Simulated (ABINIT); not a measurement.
Wanted: the native input for an ABINIT 10.8.3 (patched build) run.

```yaml
Task: single point
Functional: PBE
Potentials_or_basis: JTH PAW PBE v2.0
Cutoff: 408 eV
k_mesh: 5 × 5 × 3
Occupations: fermi-dirac, width 0.05 eV
Spin: collinear spin, ferromagnetic start
Starting_moments: "[0.0, 0.0, 2.0] μB"
Fine-grid_cutoff: 816.342 eV
Exchange_and_correlation_inside_the_PAW_spheres: full angular mesh (pawxcdev 0, this build's default; the released program takes 1)
```

The system is VSe2.

```
CELL_PARAMETERS angstrom
3.35500 0.00000 0.00000
-1.67750 2.90552 0.00000
0.00000 0.00000 6.13400
ATOMIC_POSITIONS crystal
Se 0.66667 0.33333 0.75000
Se 0.33333 0.66667 0.25000
V 0.00000 0.00000 0.00000
```

These files were run (other wordings do the same):

run.abi

```
# Pseudopotentials
pp_dirpath "./"
pseudos "Se.GGA_PBE-JTH.xml, V.GGA_PBE-JTH.xml"

# Structure
acell 3*1.0 Angstrom
rprim
     3.3550000000     0.0000000000     0.0000000000
    -1.6775000000     2.9055152297     0.0000000000
     0.0000000000     0.0000000000     6.1340000000
ntypat 2
znucl 34 23
natom 3
typat 1 1 2
xred
     0.6666666667     0.3333333333     0.7500000000
     0.3333333333     0.6666666667     0.2500000000
     0.0000000000     0.0000000000     0.0000000000

# Plane-wave basis
ecut 15.0
pawecutdg 30.0

# k points
kptopt 1
ngkpt 5 5 3
nshiftk 1
shiftk 0.0 0.0 0.0

# Exchange and correlation
ixc 11

# Bands and occupations
nband 17
occopt 3
tsmear 0.00183747

# Spin
nsppol 2
spinat
     0.0000000000     0.0000000000     0.0000000000
     0.0000000000     0.0000000000     0.0000000000
     0.0000000000     0.0000000000     2.0000000000

# SCF cycle
nstep 100
tolvrs 1.0e-9

# Output
iomode 3
prtwf 0
prteig 0
prtebands 0
enunit 2
prtden 1
prtvha 1
prtvclmb 1
prtpot 1
```

Potentials or basis: JTH PAW PBE v2.0.

Run with:

```bash
$ abinit run.abi > log 2>&1
```

It gave:

```json
{"Pressure": "2.9 GPa", "Largest force": "0.422 eV/Å", "Band gap on the k mesh": "none (metal or under the smearing width)", "Net moment": "0.62 μB per cell", "Site moments": "Se -0.04; V +0.64 μB", "Valence electrons inside the program's atomic spheres": "Se 3.98; V 11.15"}
```

Caveat: the k mesh is coarse (spacing up to 0.43 Å⁻¹), so the values aren't converged; this functional lacks dispersion, which binds the layers, so the pressure and a relaxed spacing across them are unreliable.

Wall time 32 s on 1 thread of Arm Neoverse V1, with other jobs on the host, peak memory 0.16 GiB.
